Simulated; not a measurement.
Input and command of a plane-wave DFT calculation:

```yaml
crystal:
  lattice:
    - [0.0, 2.1756973525, 2.1756973525]
    - [2.1756973525, 0.0, 2.1756973525]
    - [2.1756973525, 2.1756973525, 0.0]
  atoms:
    - { symbol: W, position: [0.0, 0.0, 0.0] }
    - { symbol: "N", position: [0.5, 0.5, 0.5] }
basis:
  ecutwfc: 420
kpoints:
  mp_grid: { grid: [16, 16, 16] }
hamiltonian:
  xc: pbe
scf:
  occupations: { method: gaussian, width: 0.1 }
output:
  forces: true
  stress: true
  eigenvalues: true
relax:
  adjacent_minimum: "off"
  f_tol: 0.005
  max_steps: 80
  cell: { stress_tol: 0.05 }
```

```bash
dft run input.yaml --threads 1 --pin off --max-ram 2560MiB --backend cpu --events-out ev --progress --plain --runs-dir out
```

Processor: Arm Neoverse V1, 1 thread, on a host shared with other jobs.

Problem. How long does it run, and how much memory does it take?

Solution. About 13 s on 1 thread of Arm Neoverse V1, with other jobs on the host, peak memory 0.33 GiB. It solves 14 bands at 145 k points (the mesh reduced by the symmetry that the task leaves, which can be less than the crystal's) with about 411 plane waves (on the last cell), in 26 SCF iterations over 4 ionic steps.
